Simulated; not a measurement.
## Settings and field gradients in CaB₂H₈

Cell: a computed structure from the Materials Project (it need not be an observed phase), taken as it stands.

Space group C2/c (No. 15); a = 7.4773, b = 8.8813, c = 7.7542 Å, β = 118.58°.

| site | Wyckoff | site symmetry | x | y | z |
| --- | --- | --- | --- | --- | --- |
| Ca | 4e | 2 | 0.5000 | 0.1418 | 0.2500 |
| B | 8f | 1 | 0.3083 | 0.1359 | 0.8310 |
| H7 | 8f | 1 | 0.2556 | 0.0308 | 0.7150 |
| H11 | 8f | 1 | 0.2096 | 0.1244 | 0.9207 |
| H15 | 8f | 1 | 0.5080 | 0.1357 | 0.5567 |
| H19 | 8f | 1 | 0.2732 | 0.2536 | 0.7387 |

One atom of each set is listed; the run and its k-mesh use a cell of 22 atoms with edges of 5.80, 5.80, 7.75 Å.

Reference run. Computed with an electronic-structure code: DFT, PBE, plane waves and PAW, scalar-relativistic, 420 eV cutoff, Γ-centred 5×5×4 k-points, Fermi–Dirac smearing 0.02 eV.

It gives V_zz (10²¹ V/m²) H7 1.86 (η 0.13), Ca 1.28 (η 0.38), B 0.22 (η 0.25), among others. Each of these runs changes the input as listed (caps on SCF iterations aside):

A. scf.occupations.width: 0.02 → not typed; scf.occupations.method: fermi_dirac → tetrahedron; scf.occupations.method: tetrahedron → fermi_dirac; scf.occupations.width: not typed → 0.3
B. hamiltonian.xc: pbe → lda; scf.mixing.algorithm: not typed → anderson; scf.mixing.beta: not typed → 0.5
C. basis.ecutwfc: not typed → 80 eV

Q: Which of these changes matter for the gradients?

A: 

```
run  H7 V_zz (η)   Ca V_zz (η)     B V_zz (η)  largest change of a gradient tensor, all atoms                                                                                                note
  A  1.86 (0.13)   1.28 (0.38)    0.22 (0.25)                                            0.00                                                                                           converged
  B  1.86 (0.12)   1.22 (0.33)    0.22 (0.25)                                            0.09                                                                       converged; another functional
  C  2.62 (0.10)  -0.35 (0.78)  -0.076 (0.97)                                            0.97  converged; cutoff below the recommended one; on Ca and B the largest value lies along another axis
```

Run C moves them most, on Ca (V_zz from 1.28 to -0.35). Run C holds a cutoff far too low, so its numbers aren't properties of the crystal.

In run B the shift comes from hamiltonian.xc: the other keys steer the path to self-consistency or leave the density as it is.

On the reference run: The lattice is static: at room temperature BH₄ may turn and average the couplings of its hydrogen.

Timing: 4 timed runs behind this (inputs of 22 atoms) needed 3.4 to 16 s of wall time each, on one thread of Intel Xeon Platinum 8488C (Sapphire Rapids). Launch command: `dft run input.yaml --threads 1 --pin off --max-ram 2560MiB --backend cpu --events-out ev --progress --plain --runs-dir out`. The hosts were shared, so the times are rough. The program was a development build.
